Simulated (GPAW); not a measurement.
MnPt:

```
CELL_PARAMETERS angstrom
2.83000 0.00000 0.00000
0.00000 2.83000 0.00000
0.00000 0.00000 3.66000
ATOMIC_POSITIONS crystal
Pt 0.50000 0.50000 0.50000
Mn 0.00000 0.00000 0.00000
```

Base run:

* Program: GPAW 26.7.0
* Functional: PBEsol
* Potentials or basis: PAW data sets generated in the run's folder for this functional
* Cutoff: 600 eV
* Basis: pw
* k mesh: 9 × 9 × 7
* Occupations: fermi-dirac, width 0.05 eV
* Spin: collinear spin, ferromagnetic start
* Starting moments: [0.0, 4.0] μB

Its results: pressure -3.7 GPa; net moment 4.10 μB per cell; site moments Pt +0.34; Mn +3.58 μB.

Question: The run is repeated on the same cell with these changes: functional from PBEsol to LDA; potentials or basis from PAW data sets generated in the run's folder for this functional to the program's PAW data sets (release 1.2.1) made for this functional. What comes out?

Answer: Pressure -11.5 GPa; net moment 3.97 μB per cell; site moments Pt +0.34; Mn +3.44 μB.

Wall time of the runs with 2 atoms in the input: LDA band structure, 99 s; PBEsol band structure, 1.8 min. They ran on one thread of Arm Neoverse V1. This isn't a like-for-like benchmark. The hosts were shared, so the times are rough.
